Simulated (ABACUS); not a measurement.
## RuW in ABACUS: the effect of functional

RuW:

```
W Ru
1.0
     2.74824    0.00000    0.00000
    -1.37412    2.38004    0.00000
     0.00000    0.00000    4.43229
W Ru
1 1
Direct
  0.66667 0.33333 0.00000
  0.00000 0.00000 0.50000
```

The cell comes from a database or a generator and needn't be the stable form of this composition.

The cell isn't the ideal one: volume scaled by 0.98.

Alike in all runs:

| Property | Result |
| --- | --- |
| Program | ABACUS 3.10.1 |
| Task | equation of state |
| Potentials or basis | SG15 ONCV 1.2 PBE |
| Cutoff | 1143 eV |
| Density cutoff | 4572 eV |
| Basis | plane waves |
| k mesh | 8 × 8 × 4 |
| Occupations | fermi-dirac, width 0.05 eV |
| Spin | no spin polarisation |

```csv
functional,pressure (GPa)
LDA,-11.3
PBE,10.0
PBEsol,-1.0
BLYP,18.6
AM05,-2.3
TPSS,4.3
SCAN,?
```

Problem. What does the run with functional SCAN give?

Solution. Pressure -6.5 GPa.

Caveats: the potentials were made for another functional, which shifts forces and pressure (some runs).

Cost: 7 timed runs behind this (inputs of 2 atoms) needed 4.2 to 12 s of wall time each (median 4.3 s), on 4 MPI ranks of AMD EPYC 9R45 (Zen 5). Of these: PBEsol equation of state, 4.2 s; TPSS equation of state, 12 s. Each time covers all that its run computed. The hosts were shared, so the times are rough.
